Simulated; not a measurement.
**YAs: properties at the relaxed cell**

One table from this session's results is given with a row withheld; the runs are named, their logs left out.

The COD entry's cell or inner coordinates are ideal or old and differ from later refinements, so a difference from it is no clean test against experiment.

Method: DFT PBE, scalar-relativistic, plane waves, PAW.

1 further run of the same task is left out (set aside as unsound or not needed).

## Starting point

It takes space group Fm-3m (No. 225, cubic). Conventional cell: a = 5.825 Å, b = 5.825 Å, c = 5.825 Å, α = 90.00°, β = 90.00°, γ = 90.00°. Y (site symmetry m-3m) has 6 As at 2.91 Å as nearest neighbours. As (site symmetry m-3m) is surrounded by 6 Y at 2.91 Å.

Coordinates:

```cif
data_structure
_symmetry_space_group_name_H-M 'P 1'
_symmetry_Int_Tables_number 1
_cell_length_a 4.1190
_cell_length_b 4.1190
_cell_length_c 4.1190
_cell_angle_alpha 60.000
_cell_angle_beta 60.000
_cell_angle_gamma 60.000
_cell_volume 49.42
loop_
_atom_site_label
_atom_site_type_symbol
_atom_site_fract_x
_atom_site_fract_y
_atom_site_fract_z
_atom_site_occupancy
Y1 Y 0.50000 0.50000 0.50000 1
As1 As 0.00000 0.00000 0.00000 1
```

This cell was relaxed beforehand with the same method: volume 24.71 Å³/atom, gap on the mesh none (metal).

Set-up of the first run:

input.yaml

```yaml
crystal:
  lattice:
    - [0.0, 2.9125925158, 2.9125925158]
    - [2.9125925158, 0.0, 2.9125925158]
    - [2.9125925158, 2.9125925158, 0.0]
  atoms:
    - { symbol: "Y", position: [0.5, 0.5, 0.5] }
    - { symbol: As, position: [0.0, 0.0, 0.0] }
basis:
  ecutwfc: 420
kpoints:
  mp_grid: { grid: [12, 12, 12] }
  band_path:
    path:
      - [[0.0, 0.0, 0.0], [0.5, 0.0, 0.5], [0.625, 0.25, 0.625]]
      - [[0.375, 0.375, 0.75], [0.0, 0.0, 0.0], [0.5, 0.5, 0.5], [0.5, 0.25, 0.75], [0.5, 0.0, 0.5]]
    npoints: 14
hamiltonian:
  xc: pbe
scf:
  occupations: { method: gaussian, width: 0.1 }
  n_extra_bands: 6
output:
  forces: true
  stress: true
  eigenvalues: true
  populations: true
  dos: { projected: true, de: 0.02, nscf_kmesh: { grid: [18, 18, 18] } }
  bader: true
  write_density: true
  write_potential: true
  elf: true
  volumetric_format: npy
```

Command:

```console
> dft run input.yaml --threads 1 --pin off --max-ram 2560MiB --backend cpu --events-out ev --progress --plain --runs-dir out
```

Steps of the session up to this table: Electronic structure at the relaxed geometry; The cell as listed, for comparison; Volume × 0.97; Volume × 1.03; Point at V/V0 = 0.94; Volume × 1.06; The cell scaled to 0.91 of its volume; Volume × 1.10; Point at V/V0 = 0.88.

One table of the session follows, with a row left open; its other results are not shown here.

It belongs to the step «Energy against volume». 

```
volume (Å³/atom)  energy above the lowest point (meV/atom)  pressure (GPa)
          21.743                                     104.3           12.55
          22.484                                         ?               ?
          23.226                                      23.3            5.32
          23.967                                       5.5            2.46
          24.708                                       0.0           -0.01
          25.449                                       5.0           -2.13
          26.191                                      19.2           -3.95
          27.179                                      50.0           -5.99
```

**Question.** Estimate the row for volume (Å³/atom) = 22.484.

Worked estimate for «energy above the lowest point (meV/atom)». A straight line through the neighbours (21.743, 104.3) and (23.226, 23.3) gives 104.3 + (23.3 − 104.3) × (22.484 − 21.743) / (23.226 − 21.743) = 63.8; a parabola fitted to 3 rows on both sides gives 56.3.

**Answer.** energy above the lowest point (meV/atom): 55.4; pressure (GPa): 8.66. In «energy above the lowest point (meV/atom)» the line misses by +8.4 and the parabola by +0.9.

Wall-clock times with 2 atoms in the input, where recorded: PBE single point (9 runs), 1.4 to 11 s each; PBE cell relaxation, 6.5 s. They ran on one thread of Intel Xeon 6975P-C (Granite Rapids). The times give a sense of scale, and aren't a controlled comparison. The hosts were shared with other jobs. The program was a development build.
